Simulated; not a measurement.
## Relaxation of SrC₂

These are results of DFT PBE, scalar-relativistic, plane waves, PAW, not measurements. (420 eV cutoff, 8×8×4 k-mesh, Gaussian smearing of 0.02 eV, no spin polarisation)

What was changed: shear of c along a, cell held, atoms relaxed: +12.0 %.

Input:

```yaml
crystal:
  lattice:
    - [4.1231795726, 0.0, 0.0]
    - [0.0, 4.1231795726, 0.0]
    - [0.8166854978, 0.0, 6.8057124814]
  atoms:
    - { symbol: Sr, position: [0.0, 0.0, 0.0] }
    - { symbol: Sr, position: [0.5, 0.5, 0.5] }
    - { symbol: C, position: [-0.0175783055, 0.0, 0.4090937587] }
    - { symbol: C, position: [0.5175783055, 0.5, 0.0909062413] }
    - { symbol: C, position: [0.4824216945, 0.5, 0.9090937587] }
    - { symbol: C, position: [0.0175783055, 0.0, 0.5909062413] }
basis:
  ecutwfc: 420
kpoints:
  mp_grid: { grid: [8, 8, 4] }
hamiltonian:
  xc: pbe
scf:
  occupations: { method: gaussian, width: 0.02 }
output:
  forces: true
  stress: true
  eigenvalues: true
relax:
  adjacent_minimum: "off"
  f_tol: 0.008
  max_steps: 40
```

F is the free energy.

Steps:

```tsv
step	F − F(1) (eV)	largest force component (eV/Å)
1	0.0000	0.742
2	0.0039	0.651
3	-0.0059	0.629
4	-0.0119	0.054
5	-0.0119	0.001
6	-0.0119	0.001
```

Relaxed structure:

```cif
data_structure
_symmetry_space_group_name_H-M 'P 1'
_symmetry_Int_Tables_number 1
_cell_length_a 4.1232
_cell_length_b 4.1232
_cell_length_c 6.8545
_cell_angle_alpha 90.000
_cell_angle_beta 83.157
_cell_angle_gamma 90.000
_cell_volume 115.70
loop_
_atom_site_label
_atom_site_type_symbol
_atom_site_fract_x
_atom_site_fract_y
_atom_site_fract_z
_atom_site_occupancy
Sr1 Sr 0.00000 0.00000 0.00000 1
Sr2 Sr 0.50000 0.50000 0.50000 1
C1 C 0.97567 0.00000 0.41089 1
C2 C 0.52433 0.50000 0.08911 1
C3 C 0.47567 0.50000 0.91089 1
C4 C 0.02433 0.00000 0.58911 1
```

It takes space group C2/m (No. 12, monoclinic). Conventional cell: a = 7.566 Å, b = 4.123 Å, c = 4.123 Å, α = 90.00°, β = 115.91°, γ = 90.00°. Around Sr (site symmetry 2/m) lie 10 C at 2.81 to 3.10 Å. C (site symmetry m) has 1 C at 1.26 Å as nearest neighbours.

The run converged. The run took of the order of 60 core-seconds.